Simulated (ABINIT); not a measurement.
Input of an ABINIT 10.8.3 (patched build) run:

File run.abi:

```
# Pseudopotentials
pp_dirpath "./"
pseudos "72_Hf_12_2.3_3.0_pbe_n_v1.0.psp8, 16_S_6_1.8_1.9_pbe_n_v1.0.psp8"

# Structure
acell 3*1.0 Angstrom
rprim
     3.6396641800     0.0000000000     0.0000000000
    -1.8198320900     3.1520416411     0.0000000000
     0.0000000000     0.0000000000     6.0555624700
ntypat 2
znucl 72 16
natom 3
typat 1 2 2
xred
     0.0000000000     0.0000000000     0.0000000000
     0.3333333333     0.6666666667     0.2360479500
     0.6666666667     0.3333333333     0.7639520500

# Plane-wave basis
ecut 18.0

# k points
kptopt 1
ngkpt 6 6 4
nshiftk 1
shiftk 0.0 0.0 0.0

# Exchange and correlation
ixc -428

# Bands and occupations
nband 14
occopt 1

# SCF cycle
nstep 60
diemac 6.0
toldfe 1.0e-7

# Output
iomode 3
prtwf 0
prtden 0
prteig 0
prtebands 0
enunit 2
```

Potentials or basis: SPMS NC PBE v1.0.

Command:

```bash
$ mpirun --bind-to none -np 8 abinit run.abi > log 2>&1
```

Q: Estimate the largest force.

A: 0.040 eV/Å.

Q: Predict the band gap on the k mesh.

A: 2.10 eV, indirect (least direct gap 2.94 eV).

Q: What does it give for the pressure?

A: 0.8 GPa.

Forces in eV/Å, atoms in the order of the input:
```
Hf   0.000  0.000  0.000
S    0.000  0.000  0.040
S    0.000  0.000 -0.040
```

Caveat: Libxc's HSE differs a little from that of other programs; the potentials were made for another functional, which shifts forces and pressure; spin-orbit coupling is left out, which moves the levels of the heavy elements; this functional lacks dispersion, which binds the layers, so the pressure and a relaxed spacing across them are unreliable.

**The experiment to reproduce.**

“Stress-Tuned Optical Transitions in Layered 1T-MX2 (M= Hf, Zr, Sn; X= S, Se) Crystals”, 2022, arxiv:2210.12074 quotes, for a bulk crystal of HfS2: band gap 1.96 eV (indirect).

Against the measured gap of HfS2, 1.96 eV (indirect; quoted in “Stress-Tuned Optical Transitions in Layered 1T-MX2 (M= Hf, Zr, Sn; X= S, Se) Crystals”, 2022, arxiv:2210.12074), the calculated 2.10 eV is off by +0.14 eV. Spin-orbit coupling on Hf is left out. The value is that of HSE06 on a finite k mesh, which can miss the band edges, without temperature or zero-point motion. The cell is a database's relaxed one, not the measured one, which moves gaps too.

Time and hardware: a run of the HSE06 single point behind this (3 atoms in its input) took 44 min of wall time on 8 MPI ranks of Arm Neoverse V1. The host was shared with other jobs, which can slow a run.
